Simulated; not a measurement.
# Hf2Pd: response under several functionals, part 2 of 3

Aim: for Hf2Pd, repeat the response with other functionals.

DFT PBEsol, scalar-relativistic, plane waves, PAW. Steps at another level of theory say so in their titles or inputs.

## Step 3: Relaxing with PBE

Contents of input.yaml:

```yaml
crystal:
  lattice:
    - [-1.6247087385, 1.6247087385, 5.3579206659]
    - [1.6247087385, -1.6247087385, 5.3579206659]
    - [1.6247087385, 1.6247087385, -5.3579206659]
  atoms:
    - { symbol: Hf, position: [0.3421693619, 0.3421693619, 0.0] }
    - { symbol: Hf, position: [0.6578306381, 0.6578306381, 0.0] }
    - { symbol: Pd, position: [0.0, 0.0, 0.0] }
basis:
  ecutwfc: 420
kpoints:
  mp_grid: { grid: [18, 18, 18] }
hamiltonian:
  xc: pbe
scf:
  occupations: { method: fermi_dirac, width: 0.15 }
output:
  forces: true
  stress: true
  eigenvalues: true
relax:
  adjacent_minimum: "off"
  f_tol: 0.001
  max_steps: 60
  cell: { stress_tol: 0.01 }
```

Output:

```text
Warning: RAYON_NUM_THREADS=1 ignored (pool sized by the plan → 1); use --threads N
basis.fft_grid_basis auto: the FFT boxes are laid along the combinations [[1, 0, 1], [0, 1, 1], [0, 0, 1]] of the cell's own vectors, 3.249, 3.249 and 5.830 Å long. The dense box has 24×24×40 points. Along the cell's own vectors, as sized, it would have 40×40×40, 2.78 times as many. Of the 16 symmetry operations that the crystal satisfies within crystal.symmetry.tolerance (time reversal apart; of a slab, those that keep its plane) the dense box along the cell's own vectors carries 16, and the one as laid loses 12 of those. basis.fft_grid_basis: typed keeps the cell's own vectors: state it where this run's energies or levels are differenced outside the engine with another run's, or held beside a run that keeps those vectors.
band count auto-derived: 43 (N_el = 70.0; filled up to band 35; 42 by the electrons, moments and atoms)
Engine: dft, x86_64-unknown-linux-gnu
Pseudopotentials: kind: paw
Pseudopotential: Hf, paw, valence charge 26, recommended cutoff 420 eV (normal), Hf.paw
Pseudopotential: Pd, paw, valence charge 18, recommended cutoff 420 eV (normal), Pd.paw
Functional definition: PBE
  parameter kappa = 0.804
  parameter beta = 0.06672455060314922
  exchange = pbe_x(kappa = kappa, mu = beta*pi^2/3)
  correlation = pbe_c(beta = beta)
Crystal: 3 atoms, lattice volume = 56.573 Å³
Basis set: ecut = 420 eV, 1125 PW (Γ), FFT grids on a1+a3, a2+a3, a3, exchange–correlation on 48×48×80 points (8 copies of the dense FFT grid, shifted against one another)
Bands: 43, of which v1, the nominal top of the filled ones, is band 35 counted from 1 (34 counted from 0)
Symmetry: 16 space group operations
Space group: I4/mmm (ITA 139), of the structure as read, at distance tolerance 3.8e-5 Å
k-points: 480 of 5832
Non-local potential: Hf, projectors of the file, l = 0: 3, l = 1: 2, l = 2: 2, l = 3: 3
Non-local potential: Pd, projectors of the file, l = 0: 2, l = 1: 2, l = 2: 2, l = 3: 1
PAW form: soft (Blöchl's): semilocal exchange-correlation on the pseudo side does not see the compensation charge
PAW one-centre angular grid: Hf, 590 points (default); XC on 64 Gauss nodes
PAW one-centre angular grid: Pd, 590 points (default); XC on 64 Gauss nodes
Initial density: superposition of atomic densities (neutral atoms: chi_scale 0, normalization atom), corrected by the library's trained network
Initial wavefunctions: pseudopotential atomic-orbital guess
Functional: x = pbe(κ = 0.804, μ = 0.2195149727645171), c = pbe(β = 0.06672455060314922)
SCF iter   1: F=—  HF=-38417.134038 eV  |F-HF|=—  |Δ(HF+E_count)|=         —  Δρ=4.61e-3  dr2=1.25e-2  ethr=1.77e-3  ⟨swp⟩=5.7  Hψ=70281  notcnv=0  defer=11
preconditioner: auto → Kerker (q_TF=auto, 2.827 Å⁻¹)  [metal: Δε(μ)=0.005 eV  Ē_g=16.209 eV  σ=0.150 eV  W_gap=0.01  n_scr=24 (ndim 8)  ℏωp=37.6 eV  f_vac=0.000  D(μ)=1.92/eV (n_scr^D=12)]
SCF iter   2: F=—  HF=-38417.134217 eV  |F-HF|=—  |Δ(HF+E_count)|=   1.79e-4  Δρ=2.42e-3  dr2=3.43e-3  ethr=1.78e-5  ⟨swp⟩=1.4  Hψ=25348  notcnv=0  defer=7
SCF iter   3: F=—  HF=-38417.134236 eV  |F-HF|=—  |Δ(HF+E_count)|=   1.98e-5  Δρ=6.04e-4  dr2=2.93e-4  ethr=4.90e-6  ⟨swp⟩=2.0  Hψ=23776  notcnv=0  defer=7
SCF iter   4: F=—  HF=-38417.134211 eV  |F-HF|=—  |Δ(HF+E_count)|=   2.54e-5  Δρ=2.67e-4  dr2=2.68e-5  ethr=4.18e-7  ⟨swp⟩=2.0  Hψ=37054  notcnv=0  defer=7
SCF iter   5: F=—  HF=-38417.134174 eV  |F-HF|=—  |Δ(HF+E_count)|=   3.67e-5  Δρ=1.16e-4  dr2=4.11e-6  ethr=3.83e-8  ⟨swp⟩=2.2  Hψ=37270  notcnv=0  defer=7
SCF iter   6: F=—  HF=-38417.134174 eV  |F-HF|=—  |Δ(HF+E_count)|=   1.90e-7  Δρ=2.57e-5  dr2=2.53e-7  ethr=5.88e-9  ⟨swp⟩=2.0  Hψ=32785  notcnv=0  defer=7
SCF iter   7: F=-38417.134175 eV  HF=-38417.134175 eV  |F-HF|=1.07e-8  |Δ(HF+E_count)|=   7.31e-8  Δρ=5.00e-6  dr2=1.16e-8  ethr=1.43e-10  ⟨swp⟩=5.8  Hψ=82296  notcnv=0
SCF 1 converged in 7 iterations: F = -38417.134175 eV  dr2 = 1.16e-8
relax step   1: F+E_penalty+E_count = -38417.13417451 eV  Δ(F+E_penalty+E_count) = +0.000e0 eV  max|allowed force component| = 9.497e-2 eV/Å  Δτ_max = 0.0000 Å  P = +6.089 GPa  Ω = 56.573 Å³  (7 SCF iters, dr2 threshold 1.00e-7 eV, accepted)
Crystal: 3 atoms, lattice volume = 64.550 Å³
Basis set: ecut = 420 eV, 1251 PW (Γ), FFT grids on a1+a3, a2+a3, a3, exchange–correlation on 48×48×80 points (8 copies of the dense FFT grid, shifted against one another)
Initial density: handed on by an earlier stage of this run
Initial wavefunctions: those handed on with the density
SCF iter   1: F=—  HF=-38417.702097 eV  |F-HF|=—  |Δ(HF+E_count)|=         —  Δρ=4.88e-2  dr2=4.80e0  ethr=3.10e-3  ⟨swp⟩=5.7  Hψ=77213  notcnv=0  defer=1
preconditioner: auto → Kerker (q_TF=auto, 2.765 Å⁻¹)  [metal: Δε(μ)=0.001 eV  Ē_g=15.960 eV  σ=0.150 eV  W_gap=0.00  n_scr=24 (ndim 8)  ℏωp=35.2 eV  f_vac=0.000  D(μ)=3.53/eV (n_scr^D=32)]
SCF iter   2: F=—  HF=-38417.100666 eV  |F-HF|=—  |Δ(HF+E_count)|=   6.01e-1  Δρ=1.79e-2  dr2=4.99e-1  ethr=3.10e-3  ⟨swp⟩=2.0  Hψ=31623  notcnv=0  defer=10
SCF iter   3: F=—  HF=-38417.024342 eV  |F-HF|=—  |Δ(HF+E_count)|=   7.63e-2  Δρ=1.01e-2  dr2=2.14e-1  ethr=7.13e-4  ⟨swp⟩=2.1  Hψ=33444  notcnv=0  defer=9
SCF iter   4: F=—  HF=-38416.990161 eV  |F-HF|=—  |Δ(HF+E_count)|=   3.42e-2  Δρ=3.18e-3  dr2=1.47e-2  ethr=3.06e-4  ⟨swp⟩=2.0  Hψ=37826  notcnv=0  defer=9
SCF iter   5: F=—  HF=-38416.979128 eV  |F-HF|=—  |Δ(HF+E_count)|=   1.10e-2  Δρ=1.88e-3  dr2=2.00e-3  ethr=2.10e-5  ⟨swp⟩=2.1  Hψ=39587  notcnv=0  defer=9
SCF iter   6: F=—  HF=-38416.978863 eV  |F-HF|=—  |Δ(HF+E_count)|=   2.65e-4  Δρ=7.87e-4  dr2=3.27e-4  ethr=2.86e-6  ⟨swp⟩=2.0  Hψ=37265  notcnv=0  defer=9
SCF iter   7: F=—  HF=-38416.978605 eV  |F-HF|=—  |Δ(HF+E_count)|=   2.58e-4  Δρ=2.78e-4  dr2=4.79e-5  ethr=4.68e-7  ⟨swp⟩=2.0  Hψ=37560  notcnv=0  defer=9
SCF iter   8: F=—  HF=-38416.978593 eV  |F-HF|=—  |Δ(HF+E_count)|=   1.20e-5  Δρ=5.41e-5  dr2=3.41e-6  ethr=6.84e-8  ⟨swp⟩=2.0  Hψ=37209  notcnv=0  defer=10
SCF iter   9: F=—  HF=-38416.978593 eV  |F-HF|=—  |Δ(HF+E_count)|=   4.43e-7  Δρ=2.23e-5  dr2=2.37e-7  ethr=4.29e-10  ⟨swp⟩=5.1  Hψ=97757  notcnv=0
SCF iter  10: F=-38416.978592 eV  HF=-38416.978592 eV  |F-HF|=8.95e-10  |Δ(HF+E_count)|=   2.95e-7  Δρ=2.08e-6  dr2=2.78e-9  ethr=3.39e-10  ⟨swp⟩=4.4  Hψ=75954  notcnv=0
the search or the solves at the SCF's close seem to have found levels that the self-consistency loop had missed (the run counts 1). By its estimate they hold under 1e-12 electrons; where the run keeps them, the occupations were computed again with them
SCF 2 converged in 10 iterations: F = -38416.978592 eV  dr2 = 2.78e-9
relax step   2: F+E_penalty+E_count = -38416.97859245 eV  Δ(F+E_penalty+E_count) = +1.556e-1 eV  max|allowed force component| = 3.324e-1 eV/Å  Δτ_max = 0.0228 Å  P = -9.974 GPa  Ω = 64.550 Å³  energy of the carried Pulay correction = -2.569e-3 eV  (10 SCF iters, dr2 threshold 3.00e-7 eV, rejected (line search))
Crystal: 3 atoms, lattice volume = 59.346 Å³
Basis set: ecut = 420 eV, 1175 PW (Γ), FFT grids on a1+a3, a2+a3, a3, exchange–correlation on 48×48×80 points (8 copies of the dense FFT grid, shifted against one another)
SCF iter   1: F=—  HF=-38417.468863 eV  |F-HF|=—  |Δ(HF+E_count)|=         —  Δρ=3.88e-2  dr2=2.42e0  ethr=3.10e-3  ⟨swp⟩=5.7  Hψ=68474  notcnv=0  defer=15
preconditioner: auto → Kerker (q_TF=auto, 2.804 Å⁻¹)  [metal: Δε(μ)=0.007 eV  Ē_g=16.106 eV  σ=0.150 eV  W_gap=0.01  n_scr=24 (ndim 8)  ℏωp=36.7 eV  f_vac=0.000  D(μ)=1.88/eV (n_scr^D=12)]
SCF iter   2: F=—  HF=-38417.297171 eV  |F-HF|=—  |Δ(HF+E_count)|=   1.72e-1  Δρ=1.97e-2  dr2=8.39e-1  ethr=3.10e-3  ⟨swp⟩=1.4  Hψ=24717  notcnv=0  defer=12
SCF iter   3: F=—  HF=-38417.203400 eV  |F-HF|=—  |Δ(HF+E_count)|=   9.38e-2  Δρ=6.38e-3  dr2=9.65e-2  ethr=1.20e-3  ⟨swp⟩=2.4  Hψ=28036  notcnv=0  defer=14
SCF iter   4: F=—  HF=-38417.182779 eV  |F-HF|=—  |Δ(HF+E_count)|=   2.06e-2  Δρ=2.96e-3  dr2=1.90e-2  ethr=1.38e-4  ⟨swp⟩=2.0  Hψ=31274  notcnv=0  defer=20
SCF iter   5: F=—  HF=-38417.177284 eV  |F-HF|=—  |Δ(HF+E_count)|=   5.49e-3  Δρ=1.15e-3  dr2=5.05e-4  ethr=2.71e-5  ⟨swp⟩=2.0  Hψ=31718  notcnv=0  defer=20
SCF iter   6: F=—  HF=-38417.177384 eV  |F-HF|=—  |Δ(HF+E_count)|=   1.00e-4  Δρ=2.42e-4  dr2=4.67e-5  ethr=7.21e-7  ⟨swp⟩=2.1  Hψ=34367  notcnv=0  defer=20
SCF iter   7: F=—  HF=-38417.177287 eV  |F-HF|=—  |Δ(HF+E_count)|=   9.77e-5  Δρ=6.76e-5  dr2=2.49e-6  ethr=6.67e-8  ⟨swp⟩=2.0  Hψ=36081  notcnv=0  defer=20
SCF iter   8: F=—  HF=-38417.177284 eV  |F-HF|=—  |Δ(HF+E_count)|=   3.07e-6  Δρ=1.39e-5  dr2=1.33e-7  ethr=3.56e-9  ⟨swp⟩=2.0  Hψ=36773  notcnv=0  defer=20
SCF iter   9: F=—  HF=-38417.177284 eV  |F-HF|=—  |Δ(HF+E_count)|=   4.46e-8  Δρ=4.78e-6  dr2=1.23e-8  ethr=1.90e-10  ⟨swp⟩=2.0  Hψ=36889  notcnv=0  defer=20
SCF iter  10: F=—  HF=-38417.177284 eV  |F-HF|=—  |Δ(HF+E_count)|=   7.67e-9  Δρ=7.70e-7  dr2=3.85e-10  ethr=1.76e-11  ⟨swp⟩=2.0  Hψ=37154  notcnv=0  defer=20
SCF iter  11: F=—  HF=-38417.177284 eV  |F-HF|=—  |Δ(HF+E_count)|=   1.06e-9  Δρ=2.80e-7  dr2=4.42e-11  ethr=1.00e-12  ⟨swp⟩=2.0  Hψ=37315  notcnv=0  defer=20
SCF iter  12: F=—  HF=-38417.177284 eV  |F-HF|=—  |Δ(HF+E_count)|=  5.82e-11  Δρ=1.13e-7  dr2=8.33e-12  ethr=1.00e-12  ⟨swp⟩=2.0  Hψ=26248  notcnv=0  defer=20
SCF iter  13: F=-38417.177284 eV  HF=-38417.177284 eV  |F-HF|=7.28e-12  |Δ(HF+E_count)|=  1.46e-11  Δρ=2.94e-8  dr2=5.95e-13  ethr=1.00e-12  ⟨swp⟩=4.7  Hψ=95155  notcnv=0
SCF 3 converged in 13 iterations: F = -38417.177284 eV  dr2 = 5.95e-13
relax step   3: F+E_penalty+E_count = -38417.17728357 eV  Δ(F+E_penalty+E_count) = -4.311e-2 eV  max|allowed force component| = 1.199e-2 eV/Å  Δτ_max = 0.0040 Å  P = -0.787 GPa  Ω = 59.346 Å³  energy of the carried Pulay correction = -9.329e-4 eV  (13 SCF iters, accepted)
[... 11 lines left out ...]
relax step   4: F+E_penalty+E_count = -38417.17844103 eV  Δ(F+E_penalty+E_count) = -1.157e-3 eV  max|allowed force component| = 8.643e-4 eV/Å  Δτ_max = 0.0005 Å  P = -0.063 GPa  Ω = 59.031 Å³  energy of the carried Pulay correction = -8.293e-4 eV  (7 SCF iters, dr2 threshold 3.00e-7 eV, accepted)
[... 11 lines left out ...]
relax step   5: F+E_penalty+E_count = -38417.17853624 eV  Δ(F+E_penalty+E_count) = -9.521e-5 eV  max|allowed force component| = 1.452e-3 eV/Å  Δτ_max = 0.0001 Å  P = +0.016 GPa  Ω = 59.006 Å³  energy of the carried Pulay correction = -8.209e-4 eV  (6 SCF iters, dr2 threshold 3.90e-8 eV, accepted)
[... 11 lines left out ...]
relax step   6: F+E_penalty+E_count = -38417.17854041 eV  Δ(F+E_penalty+E_count) = -4.171e-6 eV  max|allowed force component| = 7.378e-5 eV/Å  Δτ_max = 0.0001 Å  P = +0.002 GPa  Ω = 59.015 Å³  energy of the carried Pulay correction = -8.240e-4 eV  (6 SCF iters, dr2 threshold 5.83e-9 eV, accepted)
Initial wavefunctions: pseudopotential atomic-orbital guess (no wavefunctions were taken with the density)
iter 1 solved again at ethr=4.31e-8 eV; its pass at ethr=3.10e-3 eV (dr2=3.02e-5 eV) is discarded
SCF iter   1: F=—  HF=-38417.179263 eV  |F-HF|=—  |Δ(HF+E_count)|=         —  Δρ=1.68e-4  dr2=6.62e-7  ethr=4.31e-8  ⟨swp⟩=3.3  Hψ=125509  notcnv=0
preconditioner: auto → Kerker (q_TF=auto, 2.807 Å⁻¹)  [metal: Δε(μ)=0.004 eV  Ē_g=16.103 eV  σ=0.150 eV  W_gap=0.01  n_scr=24 (ndim 8)  ℏωp=36.8 eV  f_vac=0.000  D(μ)=2.09/eV (n_scr^D=12)]
SCF iter   2: F=—  HF=-38417.179286 eV  |F-HF|=—  |Δ(HF+E_count)|=   2.31e-5  Δρ=8.84e-5  dr2=4.07e-7  ethr=9.46e-10  ⟨swp⟩=3.0  Hψ=42211  notcnv=0
SCF iter   3: F=—  HF=-38417.179292 eV  |F-HF|=—  |Δ(HF+E_count)|=   6.25e-6  Δρ=5.22e-5  dr2=1.12e-7  ethr=5.81e-10  ⟨swp⟩=2.0  Hψ=32478  notcnv=0
SCF iter   4: F=—  HF=-38417.179295 eV  |F-HF|=—  |Δ(HF+E_count)|=   3.37e-6  Δρ=8.59e-6  dr2=5.18e-9  ethr=1.59e-10  ⟨swp⟩=2.4  Hψ=31607  notcnv=0
SCF iter   5: F=—  HF=-38417.179295 eV  |F-HF|=—  |Δ(HF+E_count)|=   8.46e-8  Δρ=9.24e-7  dr2=1.67e-10  ethr=7.41e-12  ⟨swp⟩=2.1  Hψ=37271  notcnv=0
SCF iter   6: F=—  HF=-38417.179295 eV  |F-HF|=—  |Δ(HF+E_count)|=  5.97e-10  Δρ=2.85e-7  dr2=2.24e-11  ethr=1.00e-12  ⟨swp⟩=2.0  Hψ=35876  notcnv=0
SCF iter   7: F=—  HF=-38417.179295 eV  |F-HF|=—  |Δ(HF+E_count)|=  1.46e-11  Δρ=4.43e-8  dr2=1.85e-12  ethr=1.00e-12  ⟨swp⟩=1.0  Hψ=20640  notcnv=0
SCF iter   8: F=-38417.179295 eV  HF=-38417.179295 eV  |F-HF|=1.46e-11  |Δ(HF+E_count)|=    0.00e0  Δρ=1.39e-8  dr2=1.13e-13  ethr=1.00e-12  ⟨swp⟩=5.4  Hψ=88881  notcnv=0
SCF 7 converged in 8 iterations: F = -38417.179295 eV  dr2 = 1.13e-13
relax step   7: F+E_penalty+E_count = -38417.17929547 eV  Δ(F+E_penalty+E_count) = -7.551e-4 eV  max|allowed force component| = 1.116e-4 eV/Å  Δτ_max = 0.0000 Å  P = -0.005 GPa  Ω = 59.015 Å³  stress off target by 6.11e-3 GPa  SCF on the basis re-selected at this cell (its energy is not comparable with the rows above)  (8 SCF iters)
basis re-selected at this cell: Δ(F+E_penalty+E_count) = -7.551e-4 eV, ΔP = -0.007 GPa vs the last step (what re-selecting the basis moved, of the pressure what is left beyond the Pulay correction that the steps carried, after the strain that the cell walked since its last selection, with what the two solves' SCF thresholds leave and, on support functions, any second-order correction that the steps lacked; it is no measure of the basis error at this ecutwfc). This SCF's stress stands 6.11e-3 GPa from its target on what of the cell is left free (relax.cell.stress_tol is 1.00e-2 GPa) and its largest allowed force component is 1.12e-4 eV/Å (relax.f_tol is 1.00e-3 eV/Å): within both
SCF converged after 8 iterations
Free energy (F): -38417.179295 eV
Harris-Foulkes:  -38417.179295 eV  (|F-HF|=1.46e-11)
Internal energy: -38417.022379 eV  (E = F + TS)
E sigma→0 (E₀):  -38417.100837 eV
Entropy (-TS):   -0.156916 eV (-52.305 meV/atom)
Fermi energy:    20.179154 eV
--- Per-component energies (eV) ---
  E_band       = -58.586500
  E_kinetic    = 1361.474234
  E_local      = -11810.589733  (includes V_loc(G=0)·N_el)
  E_nonlocal   = -2273.425057
  E_hartree    = 5446.749848
  E_xc         = -769.702746
  E_vxc        = -745.073991  (∫ρ·V_xc dr)
  E_paw        = -17605.051888  (= ΣΔE_a)
  E_vpaw       = 2515.528181  (= ΣTr[D̂ρ^β])
  E_aug_tail   = 0.000189  (compensation charges beyond the density's cutoff)
  E_ewald      = -12766.477226
  E_smearing   = -0.156916  (= −TS)
  E_closure    = 0.000000  (closes the sum)
  Σ components = -38417.179295   (vs F -38417.179295, Δ=0.00e0)
--- Forces (eV/Å), atoms counted from 1 ---
  atom   1  Hf     0.00000000     0.00000000     0.00011162
  atom   2  Hf     0.00000000     0.00000000    -0.00011162
  atom   3  Pd    -0.00000000     0.00000000    -0.00000000
  max |Σ_I F_I| component: 6.31e-30 eV/Å
--- Stress (GPa, compression-positive) ---
       -0.006106       0.000000       0.000000
        0.000000      -0.006106      -0.000000
        0.000000       0.000000      -0.002550
  P = ⅓ Tr σ = -0.0049 GPa (-0.049 kbar)
--- Band table (eV; the first three rows and the last of 480) ---
  k-point 0: bands = ["-64.8037", "-41.6954", "-41.6331", "-30.5225", "-30.5109", "-30.5109", "-10.6281", "-10.2825", "-10.2825", "-10.1291", "-10.0587", "-10.0587", "8.3518", "8.3532", "8.3569", "8.3583", "8.3583", "8.3658", "8.3807", "8.3807", "8.3926", "8.3935", "8.3935", "8.4062", "8.4062", "8.4145", "12.7092", "15.7300", "15.8102", "16.9345", "17.0811", "17.0811", "17.3958", "18.5834", "20.5283", "21.7395", "22.4873", "22.4873", "23.3828", "23.3828", "23.4374", "24.1112", "24.3252"]
  k-point 1: bands = ["-64.8036", "-41.6937", "-41.6333", "-30.5224", "-30.5117", "-30.5117", "-10.6244", "-10.2979", "-10.2927", "-10.1175", "-10.0726", "-10.0651", "8.3512", "8.3529", "8.3567", "8.3585", "8.3617", "8.3655", "8.3799", "8.3803", "8.3931", "8.3935", "8.3937", "8.4051", "8.4055", "8.4138", "12.8354", "15.7699", "15.8613", "16.7880", "17.0285", "17.3326", "17.3499", "18.6799", "20.3938", "21.7317", "22.2323", "22.4574", "22.7648", "23.4175", "23.6152", "24.5812", "24.6574"]
  k-point 2: bands = ["-64.8034", "-41.6890", "-41.6336", "-30.5221", "-30.5141", "-30.5139", "-10.6144", "-10.3309", "-10.3219", "-10.1114", "-10.0957", "-10.0837", "8.3490", "8.3563", "8.3572", "8.3594", "8.3644", "8.3669", "8.3780", "8.3792", "8.3936", "8.3939", "8.3942", "8.4020", "8.4040", "8.4115", "13.2024", "15.8893", "16.0070", "16.6449", "16.9048", "17.2134", "17.7655", "18.9172", "20.0374", "21.6987", "21.8184", "22.3604", "22.4042", "23.2632", "23.5240", "24.7224", "25.7190"]
  k-point 479: bands = ["-64.8037", "-41.6927", "-41.6359", "-30.5224", "-30.5109", "-30.5109", "-10.5324", "-10.2868", "-10.2868", "-10.2323", "-10.0540", "-10.0540", "8.3458", "8.3561", "8.3610", "8.3613", "8.3613", "8.3657", "8.3775", "8.3775", "8.3917", "8.3917", "8.3997", "8.4085", "8.4085", "8.4101", "14.3061", "14.4702", "15.5677", "15.6377", "17.0668", "17.0668", "17.4125", "19.3550", "20.4867", "20.9688", "21.5431", "21.5431", "23.8230", "24.2501", "25.7975", "25.7975", "25.8098"]
--- Relaxed structure (6 steps of the walk, 5 accepted, 1 SCFs on fresh bases) ---
  F+E_penalty+E_count = -38417.17929547 eV   max|allowed force component| = 1.116e-4 eV/Å   (the final SCF, on the basis selected at the relaxed cell)
  cell:  # Å, volume = 59.0152 Å³
    - [-1.6412106483197137, 1.6412106483197137, 5.477410032077408]
    - [1.6412106483197137, -1.6412106483197137, 5.477410032077408]
    - [1.6412106483197137, 1.6412106483197137, -5.477410032077408]
  atoms:
    - { symbol: Hf, position: [0.3418280569997481, 0.3418280569997481, -5.479388606259691e-36] }
    - { symbol: Hf, position: [0.658171943000252, 0.658171943000252, -5.7109120684960175e-36] }
    - { symbol: Pd, position: [-2.508170840893521e-36, 1.3698471515649228e-35, 1.1190300674755707e-35] }
```

It took 6.6 min on 1 thread of an x86-64 CPU, shared host; peak memory 1.1 GiB.

The steps of the relaxation:

| step | energy from step 1 (eV/cell) | largest force component (eV/Å) | pressure (GPa) | volume (Å³) |
| --- | --- | --- | --- | --- |
| 1 | 0.0000 | 0.0950 | 6.09 | 56.57 |
| 2 | 0.1556 | 0.3324 | -9.97 | 64.55 |
| 3 | -0.0431 | 0.0120 | -0.79 | 59.35 |
| 4 | -0.0443 | 0.0009 | -0.06 | 59.03 |
| 5 | -0.0444 | 0.0015 | 0.02 | 59.01 |
| 6 | -0.0444 | 0.0001 | 0.00 | 59.02 |
| 7 | -0.0451 | 0.0001 | 0.00 | 59.02 |

Step 1 is the start. Step 7 repeats the geometry before it on a plane-wave basis chosen anew for that cell, so its energy need not be comparable with the rows above. The walk judges its steps with a correction for the finite basis (Pulay term) that this column leaves out, so accepted steps can climb here and lower ones be refused.

Lengths and angles in the start's conventional setting:

|  | before | after | change |
| --- | --- | --- | --- |
| a (Å) | 3.249 | 3.282 | +1.0 % |
| b (Å) | 3.249 | 3.282 | +1.0 % |
| c (Å) | 10.716 | 10.955 | +2.2 % |
| volume (Å³/atom) | 18.86 | 19.67 | +4.3 % |
| shortest distance (Å) | 2.853 | 2.896 | +1.5 % |
| space group (0.01 Å) | I4/mmm | I4/mmm | same |

Forces and stress were held to the start's 16 operations: a distortion of lower symmetry was not tested.

[end of part 2 of 3]
